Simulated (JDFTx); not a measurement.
RbAu under changes of volume

One of the cells (34.410 Å³/atom); the others are scaled copies at fixed shape and fractional positions:

```
Au Rb
1.0
     4.09800    0.00000    0.00000
     0.00000    4.09800    0.00000
     0.00000    0.00000    4.09800
Au Rb
1 1
Direct
  0.00000 0.00000 0.00000
  0.50000 0.50000 0.50000
```

| Property | Result |
| --- | --- |
| Program | JDFTx 1.7.0 (patched build) |
| Functional | PBEsol |
| Potentials or basis | PseudoDojo-SR-PBEsol-0.4.1-standard with smoothed tails |
| Cutoff | 1034 eV |
| Density cutoff | 8272 eV |
| k mesh | 7 × 7 × 7 |
| Occupations | fermi-dirac, width 0.05 eV |
| Spin | no spin polarisation |

```csv
volume (Å³/atom),energy over the lowest point (meV/atom),pressure (GPa),gap on the mesh (eV)
32.345,0.00,0.1,1.01
33.034,0.36,-0.2,1.02
33.722,2.06,-0.5,1.04
34.410,4.95,-0.8,1.05
35.098,?,?,?
35.786,13.73,-1.2,1.08
36.475,19.38,-1.4,1.10
```

Q: What does the run at 35.098 Å³/atom give?

A: Energy over the lowest point 8.88 meV/atom; pressure -1.0 GPa; gap on the mesh 1.07 eV.

Worked out: A Birch-Murnaghan fit of order 3 (a polynomial in V^(-2/3)) to the other rows has its minimum at 32.52 Å³/atom with B0 = V·E''(V) = 16.3 GPa and B' = 5.1. It gives 8.88 meV/atom at 35.098 Å³/atom, against the run's 8.88, and -dE/dV = -1.0 GPa, against -1.0. A straight line through the other rows of the gap, of slope 0.745 eV per unit of ln V, gives 1.07 eV, against the run's 1.07.

Energies are extrapolated to zero smearing.

Caveats: spin-orbit coupling is left out, which moves the levels of the heavy elements; an odd mesh through Γ misses points on the zone boundary, where band edges often lie.

Run times: 7 timed runs behind this (PBEsol equation of state; inputs of 2 atoms) took 90 s to 1.7 min of wall time each (median 95 s), on one thread of Arm Neoverse V2. Launch command: `jdftx -c 1 -i RbAu.in -o RbAu.out`. The hosts were shared with other jobs.
